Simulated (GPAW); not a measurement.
Crystal: WC (Qusongite).

```
W C
1.0
     2.90650    0.00000    0.00000
    -1.45325    2.51710    0.00000
     0.00000    0.00000    2.83660
W C
1 1
Direct
  0.00000 0.00000 0.00000
  0.66667 0.33333 0.50000
```

- Program: GPAW 26.7.0
- Task: relaxation of cell and atoms
- Functional: PBEsol
- Dispersion: D4
- Potentials or basis: PAW data sets generated in the run's folder for this functional
- Cutoff: 800 eV
- Basis: pw
- k mesh: 9 × 9 × 8
- Occupations: fermi-dirac, width 0.05 eV
- Spin: no spin polarisation

At the start: pressure -7.9 GPa; volume 10.38 Å³/atom.

Problem. Where does the relaxation end?

Solution. Over 3 steps the energy falls by 4.8 meV/atom and the volume is 10.17 Å³/atom (-2.0 %); space group P-6m2 (No. 187, to 0.05 Å).

Step by step:
| step | energy change (eV) | largest force (eV/Å) | pressure (GPa) | volume (Å³) |
| --- | --- | --- | --- | --- |
| 1 | 0.0000 | 0.0000 | -7.92 | 20.75 |
| 2 | -0.0079 | 0.0000 | -3.55 | 20.53 |
| 3 | -0.0096 | 0.0000 | 0.06 | 20.35 |

Final structure:
```
W C
1.0
     2.88837    0.00000    0.00000
    -1.44419    2.50140    0.00000
     0.00000    0.00000    2.81623
W C
1 1
Direct
  0.00000 0.00000 0.00000
  0.66667 0.33333 0.50000
```

Caveat: the real-space grid changes only in steps as the cell moves; pairwise dispersion overbinds metals, which lowers pressure and volume.

Run time: the PBEsol+D4 cell relaxation behind this (2 atoms in its input) took 83 s (wall time) on one thread of Arm Neoverse V2. The host was shared with other jobs.
